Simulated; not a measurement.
## MgO: energy above lowest point against volume scale

Free energy against uniform scaling of the volume at fixed shape and fractions; periodic cell, basis, potentials, k mesh and filling as listed. The results are calculated, by an electronic-structure code.

The cell before it is scaled or strained (space group P6_3mc, No. 186):
```
cell vectors (Å)
   3.3078     0.0000     0.0000
  -1.6539     2.8646     0.0000
   0.0000     0.0000     4.9829
atoms (fractions of the cell vectors)
Mg  0.33333  0.66667  0.00216
Mg  0.66667  0.33333  0.50216
O   0.33333  0.66667  0.40244
O   0.66667  0.33333  0.90244
```

Settings of every row: functional PBEsol; dispersion none; potentials PAW; wave cutoff 500 eV; density cutoff 2000 eV; k mesh 12x12x4; k shift 0x0x0; occupations fixed; smearing width 0 eV; spin none.

Limits: the cell comes from a prototype or a list of computed structures and needn't be the stable phase.

| row | volume scale | V (Å³/atom) | energy above lowest point (meV/atom) |
| --- | --- | --- | --- |
| 1 | 0.92 | 10.86 | 35.1 |
| 2 | 0.9467 | 11.175 | ? |
| 3 | 0.9733 | 11.489 | 4 |
| 4 | 1 | 11.804 | 0 |
| 5 | 1.0267 | 12.119 | 2.4 |
| 6 | 1.0533 | 12.433 | 10.4 |
| 7 | 1.08 | 12.748 | 23.3 |

Question: what energy above lowest point should row 2 give?

Worked fit of energy above lowest point. Take u = (V_r/V)^(2/3) − 1 with V_r = 11.962 Å³ an atom, which is twice the finite (Eulerian) strain; such expansions in the strain, on which the Birch-Murnaghan equation of state is built, carry the rest volume and the bulk modulus. The shown rows have u = 0.06655, 0.02726, 0.0089, -0.00866, -0.02542, -0.04154. Least squares give energy above lowest point = 0.45 − 139.9 × u + 9892 × u² + 487 × u³ meV/atom; a parabola predicts inner rows, each left out in turn, worse (root mean square 0.024 against 0.011 meV/atom). All shown rows lie on it to the printed digit. Its lowest point lies at u = 0.0071, or V = 11.84 Å³ an atom, and the curvature there gives the bulk modulus at fixed shape and fractions, B = (4/9)(1 + u)² E″(u)/V = 121 GPa. Letting shape and atoms relax would as a rule lower it, by much in layered, chain or molecular crystals. The withheld row has u = 0.04642, so the fit gives 0.45 − 139.9 × (0.04642) + 9892 × (0.04642)² + 487 × (0.04642)³ = 15.3 meV/atom.

The calculation gave 15.4 meV/atom. The fit lies 0.1 meV/atom (0.28 % of the column's range) below it, one unit of the last digit.

Time and hardware: 7 timed runs behind this (inputs of 4 atoms) took 3.9 to 4.7 s of wall time each (median 4.2 s), on one thread of Arm Neoverse V1. The hosts were shared with other jobs. The program was a development build.
